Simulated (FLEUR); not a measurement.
**Cu: equation of state with LDA**

The system is Cu.

```
CELL_PARAMETERS angstrom
0.00000 1.80750 1.80750
1.80750 0.00000 1.80750
1.80750 1.80750 0.00000
ATOMIC_POSITIONS crystal
Cu 0.00000 0.00000 0.00000
```

| Property | Result |
| --- | --- |
| Program | FLEUR MaX-R8.1 (later development tree) |
| Task | equation of state |
| Functional | LDA |
| Potentials or basis | all-electron |
| Basis | FLAPW |
| Kmax | 4.47 1/bohr |
| k mesh | 13 × 13 × 13 |
| Occupations | fermi-dirac, width 0.05 eV |
| Spin | no spin polarisation |

```
Equilibrium volume : 10.87 Å³/atom (rough: see the caveat)
Bulk modulus       : 193 GPa (rough)
```

Energy against volume, from the lowest point:
```csv
volume (Å³/atom),energy (meV/atom)
11.102,0.00
11.338,8.20
11.810,38.21
12.283,82.65
12.519,109.14
```

Caveat: the minimum lies near or beyond the end of the volumes run.
